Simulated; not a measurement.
A first try at a convergence test of the k-point mesh of YRh, space group Pm-3m, using the Python package of the program (0.2.0).

`yrh_kconv.py`:
```python
"""k-point test for YRh."""

import logging
import sys

import dft as az
import matplotlib.pyplot as plt

logging.basicConfig(stream=sys.stdout, format="%(levelname)s %(message)s")
log = logging.getLogger("dft_job")
log.setLevel(logging.INFO)

XC = "pbesol"
CUTOFF_EV = 120
OCCUPATIONS = "fermi_dirac"
WIDTH_EV = 0.15
MAX_SCF = 65

lattice = az.Lattice.of(
    (3.407, 0.0, 0.0),
    (0.0, 3.407, 0.0),
    (0.0, 0.0, 3.407),
)
sites = [
    ("Y", (0.5, 0.5, 0.5)),
    ("Rh", (0.0, 0.0, 0.0)),
]
xtal = az.Crystal(lattice=lattice)
for symbol, position in sites:
    xtal = xtal.atom(symbol, position)

base = (
    xtal.calculation()
    .functional(XC)
    .pseudopotentials("paw")
    .basis(CUTOFF_EV)
    .occupations(OCCUPATIONS, width=WIDTH_EV)
    .scf(max_iterations=MAX_SCF)
    .forces()
    .stress()
)

rows = []
for value in [1.0, 0.6, 0.4, 0.3]:
    summary = base.kpoints(spacing=value).run(threads=1, backend="cpu").report
    rows.append((value, summary["free_energy_ev"] / len(summary["lattice"]["sites"]), summary["n_iterations"], sum(summary["stress_gpa"][i][i] for i in range(3)) / 3, max(abs(f) for row in summary["forces_ev_ang"] for f in row), summary["n_kpoints"]))

log.info("spacing (1/A)   F/atom (eV)    iterations       P (GPa)  max component (eV/A)      k-points")
for row in rows:
    log.info(f"{str(row[0]):>12s}  {row[1]:12.5f}  {row[2]:12d}  {row[3]:12.3f}  {row[4]:20.4f}  {row[5]:12d}")

# differences from the last row
for row in rows[:-1]:
    shift = 1000 * (row[1] - rows[-1][1])
    log.info(f"{row[0]}: {shift:+.2f} meV/atom" + ("  (within 1 meV)" if abs(shift) < 1 else ""))
plt.figure(figsize=(4.5, 3))
plt.plot([str(row[0]) for row in rows], [1000 * (row[1] - rows[-1][1]) for row in rows], "o-")
plt.xlabel("spacing (1/A)")
plt.ylabel("F - F(last) (meV/atom)")
plt.tight_layout()
plt.savefig("kconv.png", dpi=100)
```

```console
$ python yrh_kconv.py
DeckWarning: basis.ecutwfc = 120 eV is below the records' recommended 420 eV, and the density's cutoff is lower with it unless basis.ecutrho_ratio is high enough to keep the records' density cutoff: compare with a run at a higher cutoff
INFO spacing (1/A)   F/atom (eV)    iterations       P (GPa)  max component (eV/A)      k-points
INFO          1.0   -4998.12248            10      -106.154                0.0000             4
INFO          0.6   -4996.61321             9       -91.548                0.0000            10
INFO          0.4   -4997.41300             9      -120.663                0.0000            10
INFO          0.3   -4997.21051             9       -98.700                0.0000            20
INFO 1.0: -911.97 meV/atom
INFO 0.6: +597.30 meV/atom
INFO 0.4: -202.49 meV/atom
```
(Warnings from the package without file and line.)

No error stopped it. What is wrong with the input all the same?

The fault: the plane-wave cutoff is far below what the potentials need. The correction:

```diff
--- before
+++ after
@@ -13,3 +13,2 @@
 XC = "pbesol"
-CUTOFF_EV = 120
 OCCUPATIONS = "fermi_dirac"
@@ -35,3 +34,3 @@
     .pseudopotentials("paw")
-    .basis(CUTOFF_EV)
+    .basis(18 * az.Ha)
     .occupations(OCCUPATIONS, width=WIDTH_EV)
```

With that change:

Output of `python yrh_kconv.py`:
```text
INFO spacing (1/A)   F/atom (eV)    iterations       P (GPa)  max component (eV/A)      k-points
INFO          1.0   -5067.27745             6        -1.970                0.0000             4
INFO          0.6   -5067.59436             6        -0.538                0.0000            10
INFO          0.4   -5067.77356             6        -2.587                0.0000            10
INFO          0.3   -5067.74164             6        -2.447                0.0000            20
INFO 1.0: +464.19 meV/atom
INFO 0.6: +147.28 meV/atom
INFO 0.4: -31.92 meV/atom
```

Caveats:
- Spin is left out of this run.
- A Fermi-Dirac width this large means warm electrons, whose thermal share enters the free energy.
- Forces vanish by symmetry here and test nothing.
- Pressure is positive in compression.
- The starting cell is as deposited in a crystallographic database; the results hold for this polymorph, which needn't be the stable one.
- Shifts are counted from the finest mesh, which is itself no proven limit.
- Hardware and time: 5 s on 1 thread of Arm Neoverse V1, on a shared host, peak memory 0.41 GiB.
